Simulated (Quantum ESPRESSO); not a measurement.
SrGeO3:

```
Sr Ge O
1.0
     3.85681    0.00000    0.00000
     0.00000    3.85681    0.00000
     0.00000    0.00000    3.85681
Sr Ge O
1 1 3
Direct
  0.00000 0.00000 0.00000
  0.50000 0.50000 0.50000
  0.00000 0.50000 0.50000
  0.50000 0.00000 0.50000
  0.50000 0.50000 0.00000
```

The cell comes from a database or a generator and needn't be the stable form of this composition.

- Program: Quantum ESPRESSO 7.5
- Task: single point
- Functional: PBE
- Potentials or basis: SSSP 1.3 efficiency PBE
- Cutoff: 748 eV
- Density cutoff: 5987 eV
- k mesh: 7 × 7 × 7
- Occupations: fermi-dirac, width 0.05 eV
- Spin: no spin polarisation

On this cell: pressure -0.5 GPa; largest force zero by symmetry; band gap on the k mesh none (metal or under the smearing width).

The same run follows on a disturbed copy (atoms moved at random, drawn with an rms of 0.05 Å):

```
Sr Ge O
1.0
     3.85681    0.00000    0.00000
     0.00000    3.85681    0.00000
     0.00000    0.00000    3.85681
Sr Ge O
1 1 3
Direct
  0.99800 0.00813 0.00210
  0.49735 0.50428 0.48956
  0.00107 0.48431 0.49943
  0.49954 0.98210 0.50072
  0.50891 0.50216 0.00979
```

Task: What changes?

Result: The energy (extrapolated to zero smearing) moves by +14.7 meV/atom; pressure 0.9 GPa; largest force 1.027 eV/Å; band gap on the k mesh none (metal or under the smearing width).

Forces in eV/Å, atoms in the order of the input:
```
Sr   0.022 -0.178 -0.132
Ge   0.091 -0.546  0.675
O    0.007 -0.015  0.158
O    0.005  1.016  0.152
O   -0.125 -0.277 -0.853
```

Stress tensor (GPa, compression positive):
```
-0.39 -0.04  0.01
-0.04  1.74  0.35
 0.01  0.35  1.50
```

Cost: of two timed runs behind this (PBE single point; inputs of 5 atoms), the shorter took 42 s of wall time and the longer 4.4 min, on one thread of Arm Neoverse V1. Launch command: `OMP_NUM_THREADS=1 pw.x -in pw.in > pw.out`. The hosts were shared, so the times are rough.
